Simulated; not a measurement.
## Gradients around a point defect in ZnSe with phosphorus replacing Se

Defect: phosphorus replacing Se, cell charge -1, 54 atoms; a supercell of ZnSe (zinc blende type, F-43m) built from a COD entry, with the ions relaxed around the defect (PBE).

```cif
data_Zn27PSe26
_symmetry_space_group_name_H-M 'F-43m'
_symmetry_Int_Tables_number 216
_cell_length_a 17.0028
_cell_length_b 17.0028
_cell_length_c 17.0028
_cell_angle_alpha 90.000
_cell_angle_beta 90.000
_cell_angle_gamma 90.000
loop_
_atom_site_label
_atom_site_type_symbol
_atom_site_symmetry_multiplicity
_atom_site_Wyckoff_symbol
_atom_site_fract_x
_atom_site_fract_y
_atom_site_fract_z
Zn1 Zn 16 e 0.4224 0.0776 0.4224
Zn3 Zn 24 g 0.7500 0.0824 0.7500
Zn5 Zn 48 h 0.7487 0.9164 0.5836
Zn14 Zn 4 d 0.7500 0.7500 0.7500
Zn18 Zn 16 e 0.0834 0.5834 0.9166
P P 4 a 0.5000 0.0000 0.5000
Se29 Se 48 h 0.6662 0.0010 0.6662
Se32 Se 16 e 0.8334 0.8334 0.6666
Se36 Se 16 e 0.1668 0.6668 0.8332
Se42 Se 24 f 0.0000 0.6670 0.0000
```

One atom of each set is listed; the run and its k-mesh use a cell of 54 atoms with edges of 12.02, 12.02, 12.02 Å.

Computed with an electronic-structure code: DFT, PBE, plane waves and PAW (field gradients read without the response of the frozen cores, which leaves them typically 4 to 6 % off), scalar-relativistic, 420 eV cutoff, Γ-centred 3×3×3 k-points, Fermi–Dirac smearing 0.01 eV, cell charge -1.

C_Q = eQV_zz/h, which is 24.18 MHz for Q = 1 b and V_zz = 10²¹ V/m²; η = (V_xx − V_yy)/V_zz.

Moments used: Q(67Zn) = 122.0 mb. A dash for C_Q marks nuclei without such a moment.

(1) List the sites by distance from the defect with their parameters.

Answers

(1) The run is not spin-polarised.

| site | atoms alike | distance (Å) | to the next image (Å) | V_zz (10²¹ V/m²) | η | C_Q (MHz) |
| --- | --- | --- | --- | --- | --- | --- |
| P | 1 | 0.00 | 12.02 | 0.00 | – | – |
| Zn1 | 4 | 2.29 | 10.24 | -5.86 | 0.00 | -17.3 |
| Se29 | 12 | 4.00 | 8.03 | -2.45 | 0.03 | – |
| Zn5 | 12 | 4.68 | 8.39 | 0.54 | 0.90 | 1.59 |
| Se42 | 6 | 5.66 | 8.96 | -0.46 | 0.61 | – |
| Zn3 | 6 | 6.17 | 6.17 | -0.56 | 1.00 | -1.65 |
| Se36 | 4 | 6.94 | 6.94 | 0.38 | 0.00 | – |
| Zn14 | 1 | 7.36 | 7.36 | 0.00 | – | 0 |

The nearest sites are listed, then the nearest (where missing) and the farthest of each element: 8 of 10 sites, with |V_zz| up to 0.20 on the others.

In the pure host every site is cubic and has no gradient, so all of these come from the defect and its images.

The impurity has 4 Zn at 2.29 Å.

The defect repeats with the cell of 54 atoms, so it feels its images. Zn3, Se36 and Zn14 lie about as near to a second image as to the first, so V_zz and η there (zeros too) aren't those beside a lone defect. The relaxation keeps the site symmetry -43m of the start, so the impurity can't leave its site; a start off the site could end lower. A uniform background compensates the cell's charge. Where η is near 1 the sign of V_zz means little.

Run time: the run behind this (54 atoms in its input) needed 1.8 min on 4 threads of AMD EPYC 9R45 (Zen 5), with a peak memory of 5.5 GiB. Command: `dft run input.yaml --threads 4 --pin off --max-ram 8192MiB --backend cpu --events-out ev --progress --plain --runs-dir out`. The machine was shared, and the program was a development build.
